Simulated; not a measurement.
**LuN: band structure with LDA**

Crystal: LuN.

```
Lu N
1.0
     0.00000    2.38300    2.38300
     2.38300    0.00000    2.38300
     2.38300    2.38300    0.00000
Lu N
1 1
Direct
  0.00000 0.00000 0.00000
  0.50000 0.50000 0.50000
```

```json
{"Program": "unnamed code", "Task": "band structure", "Functional": "LDA", "Potentials or basis": "all-electron LAPW, scalar-relativistic", "Cutoff": "307 eV (chosen from the basis error)", "Basis error allowed": "0.001 eV/atom", "k mesh": "10 × 10 × 10", "Occupations": "fermi-dirac, width 0.05 eV", "Spin": "no spin polarisation"}
```

The pressure is -12.0 GPa and the band gap along the path is none (metal or under the smearing width).

Levels at the corners of the path, in eV from the Fermi level:
| point | band 22 | band 23 | band 24 | band 25 | band 26 | band 27 |
| --- | --- | --- | --- | --- | --- | --- |
| Γ | 0.10 | 0.10 | 0.10 | 3.14 | 3.14 | 3.14 |
| X | -2.31 | -0.56 | -0.56 | -0.10 | 7.42 | 7.54 |
| W | -2.39 | -2.18 | -2.18 | 4.18 | 4.18 | 8.12 |
| K | -2.67 | -2.33 | -1.55 | 2.44 | 6.65 | 7.66 |
| Γ | 0.10 | 0.10 | 0.10 | 3.14 | 3.14 | 3.14 |
| L | -3.23 | -2.69 | -2.69 | 5.93 | 6.71 | 6.82 |
| U | -2.67 | -2.33 | -1.55 | 2.44 | 6.65 | 7.66 |
| W | -2.39 | -2.18 | -2.18 | 4.18 | 4.18 | 8.12 |

Run time: 16 s on 1 thread of Arm Neoverse V2, on a shared host, peak memory 0.33 GiB.

Caveat: spin-orbit coupling is left out, which moves the levels of the heavy elements.
